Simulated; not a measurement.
Here is a calculation.

input.yaml

```yaml
crystal:
  lattice:
    - [0.0, 2.5511481569, 3.7045443348]
    - [2.5463897099, 0.0, 3.7045443348]
    - [2.5463897099, 2.5511481569, 0.0]
  atoms:
    - { symbol: Ta, position: [0.0, 0.0, 0.0] }
    - { symbol: Ni, position: [0.75, 0.75, 0.75], spin: 0.79, spin_axis: [0.683, -0.352, -0.184] }
    - { symbol: Ni, position: [0.25, 0.25, 0.25], spin: 0.58, spin_axis: [-0.049, 0.155, 0.557] }
    - { symbol: Ni, position: [0.5, 0.5, 0.5], spin: 0.18, spin_axis: [0.031, -0.174, -0.035] }
hamiltonian:
  xc: pbesol
  pseudopotentials: { kind: paw }
magnetization:
  noncollinear: true
  spin_orbit: false
kpoints:
  mp_grid: { grid: [6, 6, 6] }
scf:
  occupations: { method: fermi_dirac, width: 0.05 }
output:
  forces: true
  stress: true
  eigenvalues: true
```

Potentials or basis: built-in PAW.

Command:

```console
$ dft run input.yaml --threads 2 --pin off --max-ram 5632MiB --backend cpu --events-out ev --progress --plain --runs-dir out
```

Problem. What does it give for the pressure?

Solution. -2.6 GPa.

Problem. Estimate the absolute moment.

Solution. 0.00 μB per cell.

Problem. Predict the band gap on the k mesh.

Solution. None (metal or under the smearing width).

Problem. What does it give for the net moment?

Solution. 0.00 μB per cell.

Stress tensor (GPa, compression positive):
```
-2.55  0.00  0.00
 0.00 -3.04  0.00
 0.00  0.00 -2.21
```

Caveat: the PAW data sets come from PBE, with cores solved anew for the run's functional, which leaves a small shift of forces and pressure; the starting moments weren't kept. Spin-orbit coupling is left out, which matters for the levels of Ta.

Run time: the PBEsol single point behind this (4 atoms in its input) took 1.9 min of wall time on 2 threads of Arm Neoverse N1, with a peak memory of 0.72 GiB. The host was shared, so the time is rough. The program was a development build.
